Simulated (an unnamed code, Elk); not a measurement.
## Ti by two all-electron programs

```
Ti
1.0
    -1.62582    1.62582    1.62582
     1.62582   -1.62582    1.62582
     1.62582    1.62582   -1.62582
Ti
1
Direct
  0.00000 0.00000 0.00000
```

Structure from Materials Project entry mp-73 (possibly hypothetical), not relaxed further.

Methods: DFT, PBE, all-electron LAPW, scalar-relativistic (unnamed code); DFT, PBE, all-electron APW+lo, Dirac cores, scalar-relativistic bands (Elk 11.2.3 with local patches).

For LAPW: a Γ-centred 18×18×18 k mesh, Fermi–Dirac smearing of 0.05 eV, basis error target 1 meV/atom, no spin polarisation. Elk uses a Γ-centred 12×12×12 k mesh, Fermi–Dirac smearing of 0.0544 eV, R·Kmax = 8 on the mean sphere radius, lmax = 10.

Levels are in eV from the Fermi level of each run, named by the unnamed code's filling and matched by band index.

```json
{"quantity": "highest filled level at Γ (0.000, 0.000, 0.000)", "unnamed code": "-5.949", "Elk": "-5.964", "difference": "-0.015"}
{"quantity": "lowest empty level at Γ (0.000, 0.000, 0.000)", "unnamed code": "1.001", "Elk": "0.995", "difference": "-0.006"}
{"quantity": "highest filled level at N (0.000, 0.000, 0.500)", "unnamed code": "-0.405", "Elk": "-0.412", "difference": "-0.007"}
{"quantity": "lowest empty level at N (0.000, 0.000, 0.500)", "unnamed code": "1.161", "Elk": "1.146", "difference": "-0.015"}
{"quantity": "highest filled level at H (0.500, -0.500, 0.500)", "unnamed code": "-2.143", "Elk": "-2.150", "difference": "-0.007"}
{"quantity": "lowest empty level at H (0.500, -0.500, 0.500)", "unnamed code": "3.979", "Elk": "3.981", "difference": "+0.002"}
```

(1) How closely do the listed levels (all under 8 eV) agree, and where least?

## Answers

(1) On average within 9 meV; the largest difference is 15 meV, for the highest filled level at Γ (0.000, 0.000, 0.000). Mesh, smearing or basis can differ between the runs, so the differences give a measure of numerical error and don't rank the programs.

Wall-clock times: unnamed code, 4.9 s on one thread of Intel Xeon 6975P-C (Granite Rapids). The times give a sense of scale. Some hosts were shared, so the times are rough. The unnamed code was a development build.
